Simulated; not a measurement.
# ZnCdTe2: a trial structure relaxed, part 2 of 3

The task: take a trial cell of ZnCdTe2 to zero force and stress.

DFT PBE, scalar-relativistic, plane waves, PAW. Earlier steps stand in the parts before.

### Step 3. Rough relaxation on the coarse mesh

input.yaml reads:

```yaml
crystal:
  lattice:
    - [4.23991181, 0.0, 0.0]
    - [0.0, 4.23991181, 0.0]
    - [0.0, 0.0, 5.99614078]
  atoms:
    - { symbol: Zn, position: [0.0, 0.0, 0.5] }
    - { symbol: Cd, position: [0.5, 0.5, 0.0] }
    - { symbol: Te, position: [0.0, 0.5, 0.75] }
    - { symbol: Te, position: [0.5, 0.0, 0.25] }
basis:
  ecutwfc: 420
kpoints:
  mp_grid: { grid: [4, 4, 4] }
hamiltonian:
  xc: pbe
scf:
  occupations: { method: gaussian, width: 0.1 }
  lower_state_search: "off"
output:
  forces: true
  stress: true
  eigenvalues: true
relax:
  adjacent_minimum: "off"
  f_tol: 0.04
  max_steps: 70
  cell: { stress_tol: 0.4 }
```

Started as:

```bash
$ dft run input.yaml --threads 1 --pin off --max-ram 2560MiB --backend cpu --events-out ev --progress --plain --runs-dir out
```

Log:

```text
Warning: RAYON_NUM_THREADS=1 ignored (pool sized by the plan → 1); use --threads N
Engine: dft, x86_64-unknown-linux-gnu
Pseudopotentials: kind: paw
Pseudopotential: Zn, paw, valence charge 12, recommended cutoff 420 eV (normal), Zn.paw
Pseudopotential: Cd, paw, valence charge 20, recommended cutoff 420 eV (normal), Cd.paw
Pseudopotential: Te, paw, valence charge 16, recommended cutoff 420 eV (normal), Te.paw
Functional definition: PBE
  parameter kappa = 0.804
  parameter beta = 0.06672455060314922
  exchange = pbe_x(kappa = kappa, mu = beta*pi^2/3)
  correlation = pbe_c(beta = beta)
Crystal: 4 atoms, lattice volume = 107.792 Å³
Basis set: ecut = 420 eV, 2101 PW (Γ), exchange–correlation on 60×60×90 points (8 copies of the dense FFT grid, shifted against one another)
Bands: 39, of which v1, the nominal top of the filled ones, is band 32 counted from 1 (31 counted from 0)
Symmetry: 8 space group operations
Space group: P-4m2 (ITA 115), of the structure as read, at distance tolerance 4.8e-5 Å
k-points: 18 of 64 (time reversal used)
Non-local potential: Zn, projectors of the file, l = 0: 2, l = 1: 2, l = 2: 3, l = 3: 1
Non-local potential: Cd, projectors of the file, l = 0: 3, l = 1: 2, l = 2: 2, l = 3: 1
Non-local potential: Te, projectors of the file, l = 0: 2, l = 1: 2, l = 2: 2, l = 3: 2
PAW form: soft (Blöchl's): semilocal exchange-correlation on the pseudo side does not see the compensation charge
PAW one-centre angular grid: Zn, 590 points (default); XC on 64 Gauss nodes
PAW one-centre angular grid: Cd, 590 points (default); XC on 64 Gauss nodes
PAW one-centre angular grid: Te, 590 points (default); XC on 64 Gauss nodes
Initial density: superposition of atomic densities (neutral atoms: chi_scale 0, normalization atom), corrected by the library's trained network
Initial wavefunctions: pseudopotential atomic-orbital guess
Functional: x = pbe(κ = 0.804, μ = 0.2195149727645171), c = pbe(β = 0.06672455060314922)
SCF iter   1: F=—  HF=-25534.217407 eV  |F-HF|=—  |Δ(HF+E_count)|=         —  Δρ=8.80e-4  dr2=6.22e-4  ethr=1.77e-3  ⟨swp⟩=7.9  Hψ=3044  notcnv=0
preconditioner: auto → Resta (q_TF=auto, 2.501 Å⁻¹)  ε∞=4.5  [insulator: Δε(μ)=1.446 eV  Ē_g=11.519 eV  σ=0.100 eV  W_gap=1.00  n_scr=28 (ndim 8)  ℏωp=21.5 eV  f_vac=0.108  D(μ)=0.00/eV (n_scr^D=0)  ε∞_Penn≈4.5]
SCF iter   2: F=—  HF=-25534.218102 eV  |F-HF|=—  |Δ(HF+E_count)|=   6.95e-4  Δρ=4.89e-4  dr2=3.14e-4  ethr=9.71e-7  ⟨swp⟩=3.1  Hψ=1731  notcnv=0
SCF iter   3: F=—  HF=-25534.218074 eV  |F-HF|=—  |Δ(HF+E_count)|=   2.85e-5  Δρ=2.51e-4  dr2=9.15e-5  ethr=4.91e-7  ⟨swp⟩=2.0  Hψ=854  notcnv=0
SCF iter   4: F=—  HF=-25534.218066 eV  |F-HF|=—  |Δ(HF+E_count)|=   8.25e-6  Δρ=1.63e-4  dr2=2.36e-5  ethr=1.43e-7  ⟨swp⟩=2.0  Hψ=986  notcnv=0
SCF iter   5: F=—  HF=-25534.218058 eV  |F-HF|=—  |Δ(HF+E_count)|=   7.87e-6  Δρ=4.99e-5  dr2=3.10e-6  ethr=3.68e-8  ⟨swp⟩=2.0  Hψ=853  notcnv=0
SCF iter   6: F=—  HF=-25534.218060 eV  |F-HF|=—  |Δ(HF+E_count)|=   1.74e-6  Δρ=2.62e-5  dr2=7.93e-7  ethr=4.85e-9  ⟨swp⟩=2.1  Hψ=774  notcnv=0
SCF iter   7: F=-25534.218060 eV  HF=-25534.218060 eV  |F-HF|=2.23e-8  |Δ(HF+E_count)|=   5.29e-7  Δρ=6.86e-6  dr2=5.86e-8  ethr=1.56e-10  ⟨swp⟩=7.8  Hψ=3436  notcnv=0
SCF 1 converged in 7 iterations: F = -25534.218060 eV  dr2 = 5.86e-8
relax step   1: F+E_penalty+E_count = -25534.21806008 eV  Δ(F+E_penalty+E_count) = +0.000e0 eV  max|allowed force component| = 1.702e0 eV/Å  Δτ_max = 0.0000 Å  P = +13.043 GPa  Ω = 107.792 Å³  (7 SCF iters, dr2 threshold 1.00e-7 eV, accepted)
Crystal: 4 atoms, lattice volume = 124.317 Å³
Basis set: ecut = 420 eV, 2477 PW (Γ), exchange–correlation on 60×60×90 points (8 copies of the dense FFT grid, shifted against one another)
Initial density: handed on by an earlier stage of this run
Initial wavefunctions: those handed on with the density
iter 1 solved again at ethr=9.08e-5 eV; its pass at ethr=3.10e-3 eV (dr2=5.81e-2 eV) is discarded
SCF iter   1: F=—  HF=-25535.105403 eV  |F-HF|=—  |Δ(HF+E_count)|=         —  Δρ=7.13e-3  dr2=6.03e-2  ethr=9.08e-5  ⟨swp⟩=1.8  Hψ=4055  notcnv=0
preconditioner: auto → Resta (q_TF=auto, 2.442 Å⁻¹)  ε∞=4.4  [insulator: Δε(μ)=0.924 eV  Ē_g=10.873 eV  σ=0.100 eV  W_gap=1.00  n_scr=28 (ndim 8)  ℏωp=20.0 eV  f_vac=0.163  D(μ)=0.00/eV (n_scr^D=0)  ε∞_Penn≈4.4]
SCF iter   2: F=—  HF=-25535.097340 eV  |F-HF|=—  |Δ(HF+E_count)|=   8.06e-3  Δρ=3.61e-3  dr2=1.42e-2  ethr=9.08e-5  ⟨swp⟩=2.9  Hψ=1308  notcnv=0
SCF iter   3: F=—  HF=-25535.099033 eV  |F-HF|=—  |Δ(HF+E_count)|=   1.69e-3  Δρ=1.16e-3  dr2=1.95e-3  ethr=2.23e-5  ⟨swp⟩=3.0  Hψ=1275  notcnv=0
SCF iter   4: F=—  HF=-25535.100160 eV  |F-HF|=—  |Δ(HF+E_count)|=   1.13e-3  Δρ=7.39e-4  dr2=5.15e-4  ethr=3.04e-6  ⟨swp⟩=2.0  Hψ=1004  notcnv=0
SCF iter   5: F=—  HF=-25535.100161 eV  |F-HF|=—  |Δ(HF+E_count)|=   8.28e-7  Δρ=2.68e-4  dr2=1.19e-4  ethr=8.04e-7  ⟨swp⟩=2.2  Hψ=1033  notcnv=0  defer=3
SCF iter   6: F=—  HF=-25535.100237 eV  |F-HF|=—  |Δ(HF+E_count)|=   7.62e-5  Δρ=9.99e-5  dr2=1.67e-5  ethr=1.86e-7  ⟨swp⟩=2.0  Hψ=995  notcnv=0  defer=3
SCF iter   7: F=—  HF=-25535.100270 eV  |F-HF|=—  |Δ(HF+E_count)|=   3.26e-5  Δρ=2.53e-5  dr2=1.16e-6  ethr=2.60e-8  ⟨swp⟩=2.0  Hψ=987  notcnv=0  defer=3
SCF iter   8: F=-25535.100273 eV  HF=-25535.100273 eV  |F-HF|=1.06e-7  |Δ(HF+E_count)|=   2.80e-6  Δρ=6.06e-6  dr2=6.05e-8  ethr=6.25e-10  ⟨swp⟩=9.9  Hψ=3509  notcnv=0
SCF 2 converged in 8 iterations: F = -25535.100273 eV  dr2 = 6.05e-8
relax step   2: F+E_penalty+E_count = -25535.10027270 eV  Δ(F+E_penalty+E_count) = -8.822e-1 eV  max|allowed force component| = 4.228e-1 eV/Å  Δτ_max = 0.1696 Å  P = +2.373 GPa  Ω = 124.317 Å³  energy of the carried Pulay correction = -4.730e-3 eV  (8 SCF iters, dr2 threshold 4.00e-7 eV, accepted)
Crystal: 4 atoms, lattice volume = 132.419 Å³
Basis set: ecut = 420 eV, 2573 PW (Γ), exchange–correlation on 60×60×90 points (8 copies of the dense FFT grid, shifted against one another)
iter 1 solved again at ethr=1.99e-5 eV; its pass at ethr=3.10e-3 eV (dr2=1.27e-2 eV) is discarded
SCF iter   1: F=—  HF=-25535.158241 eV  |F-HF|=—  |Δ(HF+E_count)|=         —  Δρ=3.70e-3  dr2=1.41e-2  ethr=1.99e-5  ⟨swp⟩=2.0  Hψ=4099  notcnv=0
preconditioner: auto → Resta (q_TF=auto, 2.417 Å⁻¹)  ε∞=4.3  [insulator: Δε(μ)=0.711 eV  Ē_g=10.612 eV  σ=0.100 eV  W_gap=1.00  n_scr=36 (ndim 8)  ℏωp=19.4 eV  f_vac=0.173  D(μ)=0.00/eV (n_scr^D=0)  ε∞_Penn≈4.3]
SCF iter   2: F=—  HF=-25535.156269 eV  |F-HF|=—  |Δ(HF+E_count)|=   1.97e-3  Δρ=1.69e-3  dr2=3.41e-3  ethr=1.99e-5  ⟨swp⟩=2.9  Hψ=1252  notcnv=0
SCF iter   3: F=—  HF=-25535.156445 eV  |F-HF|=—  |Δ(HF+E_count)|=   1.76e-4  Δρ=1.10e-3  dr2=1.02e-3  ethr=5.33e-6  ⟨swp⟩=2.1  Hψ=914  notcnv=0
SCF iter   4: F=—  HF=-25535.156238 eV  |F-HF|=—  |Δ(HF+E_count)|=   2.07e-4  Δρ=2.82e-4  dr2=1.36e-4  ethr=1.60e-6  ⟨swp⟩=2.3  Hψ=934  notcnv=0
SCF iter   5: F=—  HF=-25535.156245 eV  |F-HF|=—  |Δ(HF+E_count)|=   6.99e-6  Δρ=1.01e-4  dr2=2.31e-5  ethr=2.12e-7  ⟨swp⟩=2.0  Hψ=1146  notcnv=0
SCF iter   6: F=—  HF=-25535.156277 eV  |F-HF|=—  |Δ(HF+E_count)|=   3.15e-5  Δρ=3.82e-5  dr2=2.42e-6  ethr=3.60e-8  ⟨swp⟩=2.0  Hψ=990  notcnv=0
SCF iter   7: F=-25535.156281 eV  HF=-25535.156281 eV  |F-HF|=4.18e-7  |Δ(HF+E_count)|=   3.78e-6  Δρ=1.48e-5  dr2=2.43e-7  ethr=6.25e-10  ⟨swp⟩=6.8  Hψ=3905  notcnv=0
SCF 3 converged in 7 iterations: F = -25535.156281 eV  dr2 = 2.43e-7
relax step   3: F+E_penalty+E_count = -25535.15628098 eV  Δ(F+E_penalty+E_count) = -5.601e-2 eV  max|allowed force component| = 2.655e-1 eV/Å  Δτ_max = 0.0846 Å  P = -0.306 GPa  Ω = 132.419 Å³  energy of the carried Pulay correction = -6.813e-3 eV  (7 SCF iters, dr2 threshold 4.00e-7 eV, accepted)
Crystal: 4 atoms, lattice volume = 131.067 Å³
Basis set: ecut = 420 eV, 2541 PW (Γ), exchange–correlation on 60×60×90 points (8 copies of the dense FFT grid, shifted against one another)
iter 1 solved again at ethr=1.87e-6 eV; its pass at ethr=3.10e-3 eV (dr2=1.20e-3 eV) is discarded
SCF iter   1: F=—  HF=-25535.167775 eV  |F-HF|=—  |Δ(HF+E_count)|=         —  Δρ=1.09e-3  dr2=1.24e-3  ethr=1.87e-6  ⟨swp⟩=2.4  Hψ=3838  notcnv=0
preconditioner: auto → Resta (q_TF=auto, 2.421 Å⁻¹)  ε∞=4.3  [insulator: Δε(μ)=0.729 eV  Ē_g=10.642 eV  σ=0.100 eV  W_gap=1.00  n_scr=36 (ndim 8)  ℏωp=19.5 eV  f_vac=0.161  D(μ)=0.00/eV (n_scr^D=0)  ε∞_Penn≈4.3]
SCF iter   2: F=—  HF=-25535.167560 eV  |F-HF|=—  |Δ(HF+E_count)|=   2.15e-4  Δρ=5.18e-4  dr2=2.79e-4  ethr=1.87e-6  ⟨swp⟩=3.0  Hψ=1291  notcnv=0
SCF iter   3: F=—  HF=-25535.167490 eV  |F-HF|=—  |Δ(HF+E_count)|=   7.02e-5  Δρ=2.75e-4  dr2=6.01e-5  ethr=4.36e-7  ⟨swp⟩=2.6  Hψ=1230  notcnv=0
SCF iter   4: F=—  HF=-25535.167475 eV  |F-HF|=—  |Δ(HF+E_count)|=   1.46e-5  Δρ=8.19e-5  dr2=8.18e-6  ethr=9.40e-8  ⟨swp⟩=2.8  Hψ=974  notcnv=0
SCF iter   5: F=—  HF=-25535.167476 eV  |F-HF|=—  |Δ(HF+E_count)|=   6.42e-7  Δρ=2.61e-5  dr2=1.13e-6  ethr=1.28e-8  ⟨swp⟩=2.0  Hψ=981  notcnv=0
SCF iter   6: F=-25535.167477 eV  HF=-25535.167477 eV  |F-HF|=1.20e-7  |Δ(HF+E_count)|=   1.06e-6  Δρ=9.19e-6  dr2=1.39e-7  ethr=6.25e-10  ⟨swp⟩=7.4  Hψ=3275  notcnv=0
SCF 4 converged in 6 iterations: F = -25535.167477 eV  dr2 = 1.39e-7
relax step   4: F+E_penalty+E_count = -25535.16747701 eV  Δ(F+E_penalty+E_count) = -1.120e-2 eV  max|allowed force component| = 4.574e-2 eV/Å  Δτ_max = 0.0290 Å  P = +0.035 GPa  Ω = 131.067 Å³  energy of the carried Pulay correction = -6.475e-3 eV  (6 SCF iters, dr2 threshold 4.00e-7 eV, accepted)
Crystal: 4 atoms, lattice volume = 131.060 Å³
iter 1 solved again at ethr=5.70e-8 eV; its pass at ethr=3.10e-3 eV (dr2=3.65e-5 eV) is discarded
SCF iter   1: F=—  HF=-25535.167810 eV  |F-HF|=—  |Δ(HF+E_count)|=         —  Δρ=1.91e-4  dr2=3.95e-5  ethr=5.70e-8  ⟨swp⟩=3.1  Hψ=3384  notcnv=0
preconditioner: auto → Resta (q_TF=auto, 2.421 Å⁻¹)  ε∞=4.3  [insulator: Δε(μ)=0.729 eV  Ē_g=10.642 eV  σ=0.100 eV  W_gap=1.00  n_scr=36 (ndim 8)  ℏωp=19.5 eV  f_vac=0.162  D(μ)=0.00/eV (n_scr^D=0)  ε∞_Penn≈4.3]
SCF iter   2: F=—  HF=-25535.167759 eV  |F-HF|=—  |Δ(HF+E_count)|=   5.15e-5  Δρ=9.15e-5  dr2=8.54e-6  ethr=5.70e-8  ⟨swp⟩=3.0  Hψ=1266  notcnv=0
SCF iter   3: F=—  HF=-25535.167759 eV  |F-HF|=—  |Δ(HF+E_count)|=   1.12e-7  Δρ=4.55e-5  dr2=1.70e-6  ethr=1.33e-8  ⟨swp⟩=2.5  Hψ=1173  notcnv=0
SCF iter   4: F=—  HF=-25535.167759 eV  |F-HF|=—  |Δ(HF+E_count)|=   2.62e-7  Δρ=1.53e-5  dr2=2.53e-7  ethr=2.65e-9  ⟨swp⟩=3.0  Hψ=1037  notcnv=0
SCF iter   5: F=-25535.167759 eV  HF=-25535.167759 eV  |F-HF|=2.94e-8  |Δ(HF+E_count)|=   2.16e-8  Δρ=4.59e-6  dr2=2.97e-8  ethr=2.04e-10  ⟨swp⟩=6.3  Hψ=3030  notcnv=0
SCF 5 converged in 5 iterations: F = -25535.167759 eV  dr2 = 2.97e-8
relax step   5: F+E_penalty+E_count = -25535.16775860 eV  Δ(F+E_penalty+E_count) = -2.816e-4 eV  max|allowed force component| = 3.008e-3 eV/Å  Δτ_max = 0.0053 Å  P = +0.029 GPa  Ω = 131.060 Å³  energy of the carried Pulay correction = -6.473e-3 eV  (5 SCF iters, dr2 threshold 1.31e-7 eV, accepted)
Basis set: ecut = 420 eV, 2541 PW (Γ), exchange–correlation on 64×64×90 points (8 copies of the dense FFT grid, shifted against one another)
Initial wavefunctions: pseudopotential atomic-orbital guess (no wavefunctions were taken with the density)
iter 1 solved again at ethr=4.99e-7 eV; its pass at ethr=3.10e-3 eV (dr2=3.19e-4 eV) is discarded
SCF iter   1: F=—  HF=-25535.153174 eV  |F-HF|=—  |Δ(HF+E_count)|=         —  Δρ=8.65e-4  dr2=3.98e-5  ethr=4.99e-7  ⟨swp⟩=3.3  Hψ=4740  notcnv=0
preconditioner: auto → Resta (q_TF=auto, 2.421 Å⁻¹)  ε∞=4.3  [insulator: Δε(μ)=0.732 eV  Ē_g=10.645 eV  σ=0.100 eV  W_gap=1.00  n_scr=36 (ndim 8)  ℏωp=19.5 eV  f_vac=0.163  D(μ)=0.00/eV (n_scr^D=0)  ε∞_Penn≈4.3]
SCF iter   2: F=—  HF=-25535.168251 eV  |F-HF|=—  |Δ(HF+E_count)|=   1.51e-2  Δρ=4.42e-4  dr2=1.18e-5  ethr=6.22e-8  ⟨swp⟩=2.1  Hψ=1028  notcnv=0
SCF iter   3: F=—  HF=-25535.173826 eV  |F-HF|=—  |Δ(HF+E_count)|=   5.58e-3  Δρ=7.67e-5  dr2=1.50e-6  ethr=1.85e-8  ⟨swp⟩=2.1  Hψ=1028  notcnv=0
SCF iter   4: F=—  HF=-25535.173929 eV  |F-HF|=—  |Δ(HF+E_count)|=   1.02e-4  Δρ=2.75e-5  dr2=2.84e-7  ethr=2.34e-9  ⟨swp⟩=2.0  Hψ=901  notcnv=0
SCF iter   5: F=—  HF=-25535.173943 eV  |F-HF|=—  |Δ(HF+E_count)|=   1.43e-5  Δρ=8.52e-6  dr2=6.45e-8  ethr=4.44e-10  ⟨swp⟩=2.0  Hψ=929  notcnv=0
SCF iter   6: F=—  HF=-25535.173944 eV  |F-HF|=—  |Δ(HF+E_count)|=   1.48e-6  Δρ=2.74e-6  dr2=1.61e-8  ethr=1.01e-10  ⟨swp⟩=2.0  Hψ=968  notcnv=0
SCF iter   7: F=-25535.173944 eV  HF=-25535.173944 eV  |F-HF|=1.48e-9  |Δ(HF+E_count)|=   8.93e-8  Δρ=7.13e-7  dr2=7.73e-10  ethr=4.00e-12  ⟨swp⟩=3.6  Hψ=2814  notcnv=0
SCF 6 converged in 7 iterations: F = -25535.173944 eV  dr2 = 7.73e-10
relax step   6: F+E_penalty+E_count = -25535.17394449 eV  Δ(F+E_penalty+E_count) = -6.186e-3 eV  max|allowed force component| = 4.311e-3 eV/Å  Δτ_max = 0.0000 Å  P = +0.050 GPa  Ω = 131.060 Å³  stress off target by 5.08e-2 GPa  SCF on the basis re-selected at this cell (its energy is not comparable with the rows above)  (7 SCF iters)
basis re-selected at this cell: Δ(F+E_penalty+E_count) = -6.186e-3 eV, ΔP = +0.021 GPa vs the last step (what re-selecting the basis moved, of the pressure what is left beyond the Pulay correction that the steps carried, after the strain that the cell walked since its last selection, with what the two solves' SCF thresholds leave and, on support functions, any second-order correction that the steps lacked; it is no measure of the basis error at this ecutwfc). The dense FFT grid was sized anew with the basis: this SCF ran on 32×32×45 points, the steps before it on 30×30×45, so part of this shift can come from that change (see relax.cell in the input reference). This SCF's stress stands 5.08e-2 GPa from its target on what of the cell is left free (relax.cell.stress_tol is 4.00e-1 GPa) and its largest allowed force component is 4.31e-3 eV/Å (relax.f_tol is 4.00e-2 eV/Å): within both
SCF converged after 7 iterations
Free energy (F): -25535.173944 eV
Harris-Foulkes:  -25535.173944 eV  (|F-HF|=1.48e-9)
Internal energy: -25535.173944 eV  (E = F + TS)
E sigma→0 (E₀):  -25535.173944 eV
Fermi energy:    6.989574 eV
--- Per-component energies (eV) ---
  E_band       = -1093.980214
  E_kinetic    = 995.523039
  E_local      = -8923.694255  (includes V_loc(G=0)·N_el)
  E_nonlocal   = 27.350598
  E_hartree    = 4493.116027
  E_xc         = -561.210568
  E_vxc        = -480.117822  (∫ρ·V_xc dr)
  E_paw        = -15237.111078  (= ΣΔE_a)
  E_vpaw       = -1699.273867  (= ΣTr[D̂ρ^β])
  E_aug_tail   = -0.000738  (compensation charges beyond the density's cutoff)
  E_ewald      = -6329.146969
  E_smearing   = -0.000000  (= −TS)
  E_closure    = 0.000000  (closes the sum)
  Σ components = -25535.173944   (vs F -25535.173944, Δ=0.00e0)
--- Forces (eV/Å), atoms counted from 1 ---
  atom   1  Zn     0.00000000    -0.00000000     0.00000000
  atom   2  Cd     0.00000000     0.00000000     0.00000000
  atom   3  Te    -0.00000000     0.00000000    -0.00431118
  atom   4  Te    -0.00000000     0.00000000     0.00431118
  max |Σ_I F_I| component: 8.85e-17 eV/Å
--- Stress (GPa, compression-positive) ---
        0.049027      -0.000000       0.000000
       -0.000000       0.049027      -0.000000
        0.000000      -0.000000       0.050813
  P = ⅓ Tr σ = 0.0496 GPa (0.496 kbar)
--- Band table (eV; the first three rows and the last of 18) ---
  k-point 0: bands = ["-95.4486", "-56.5137", "-56.5137", "-56.5043", "-29.3997", "-29.3997", "-29.3970", "-29.3969", "-29.3905", "-29.3905", "-29.3847", "-29.3845", "-29.3833", "-29.3827", "-4.5767", "-3.8040", "-1.4987", "-1.4987", "-1.3837", "-1.3250", "-1.2897", "-0.0278", "-0.0278", "0.0432", "0.1202", "0.1583", "2.2242", "4.7122", "4.7122", "6.5482", "6.6204", "6.6204", "7.3495", "9.0513", "9.2717", "11.1821", "11.1821", "11.1826", "13.9223"]
  k-point 1: bands = ["-95.4486", "-56.5137", "-56.5137", "-56.5043", "-29.3997", "-29.3997", "-29.3970", "-29.3969", "-29.3905", "-29.3905", "-29.3847", "-29.3845", "-29.3832", "-29.3827", "-4.4897", "-3.9011", "-1.4997", "-1.4997", "-1.3860", "-1.3486", "-1.3249", "-0.0314", "-0.0314", "0.0356", "0.0968", "0.1202", "2.7209", "4.9060", "4.9060", "5.2904", "6.2584", "6.2584", "8.5539", "9.0965", "9.6614", "10.6298", "11.7621", "11.7621", "14.0718"]
  k-point 2: bands = ["-95.4486", "-56.5137", "-56.5137", "-56.5043", "-29.3997", "-29.3997", "-29.3969", "-29.3969", "-29.3905", "-29.3905", "-29.3847", "-29.3846", "-29.3832", "-29.3828", "-4.3528", "-4.0488", "-1.5006", "-1.5006", "-1.4156", "-1.3763", "-1.3249", "-0.0350", "-0.0350", "0.0146", "0.0674", "0.1201", "3.8419", "3.8874", "5.2721", "5.2721", "5.7463", "5.7463", "9.0445", "9.5685", "10.0874", "10.1614", "12.9296", "12.9296", "13.1111"]
  k-point 17: bands = ["-95.4486", "-56.5138", "-56.5138", "-56.5043", "-29.4004", "-29.3994", "-29.3961", "-29.3961", "-29.3910", "-29.3904", "-29.3839", "-29.3839", "-29.3832", "-29.3832", "-3.8345", "-3.8345", "-1.4050", "-1.4031", "-1.3425", "-1.1702", "-1.1702", "0.0203", "0.0521", "0.0979", "0.2131", "0.2131", "1.9387", "2.7357", "4.1561", "4.3495", "4.4352", "4.4352", "10.7588", "10.9041", "11.4190", "11.4190", "12.2164", "12.2164", "12.9097"]
--- Relaxed structure (5 steps of the walk, 5 accepted, 1 SCFs on fresh bases) ---
  F+E_penalty+E_count = -25535.17394449 eV   max|allowed force component| = 4.311e-3 eV/Å   (the final SCF, on the basis selected at the relaxed cell)
  cell:  # Å, volume = 131.0605 Å³
    - [4.52923546672468, -7.72113833620442e-34, 1.638386708967049e-17]
    - [-4.632683001722652e-33, 4.52923546672468, 4.107216642730962e-33]
    - [2.317028702313343e-17, 5.808481474942238e-33, 6.388839528721659]
  atoms:
    - { symbol: Zn, position: [5.007417855406813e-33, 5.677977605114558e-36, 0.5000000000000001] }
    - { symbol: Cd, position: [0.5, 0.5, 5.7777898331617076e-34] }
    - { symbol: Te, position: [7.808192522796893e-19, 0.5, 0.73010768732483] }
    - { symbol: Te, position: [0.5, 5.961876485370217e-34, 0.2698923126751701] }
```

Run time: 65 s. Hardware: 1 thread of Intel Xeon at 2.70GHz, shared host; peak memory 0.43 GiB.

The steps of the relaxation:

```csv
step,E - E(step 1) (eV/cell),largest force component (eV/Å),pressure (GPa),volume (Å³)
1,0.0000,1.7015,13.04,107.79
2,-0.8822,0.4228,2.37,124.32
3,-0.9382,0.2655,-0.31,132.42
4,-0.9494,0.0457,0.03,131.07
5,-0.9497,0.0030,0.03,131.06
6,-0.9559,0.0043,0.05,131.06
```

Step 1 is the start. Step 6 repeats the geometry before it on a plane-wave basis chosen anew for that cell, so its energy need not be comparable with the rows above.

|  | before | after | change |
| --- | --- | --- | --- |
| a (Å) | 4.240 | 4.529 | +6.8 % |
| b (Å) | 4.240 | 4.529 | +6.8 % |
| c (Å) | 5.996 | 6.389 | +6.5 % |
| volume (Å³/atom) | 26.95 | 32.77 | +21.6 % |
| shortest distance (Å) | 2.596 | 2.700 | +4.0 % |
| space group (0.01 Å) | P-4m2 | P-4m2 | same |

The run keeps the 8 symmetry operations of the start, so it could not have lowered the symmetry.

(Continued in part 3 of 3.)
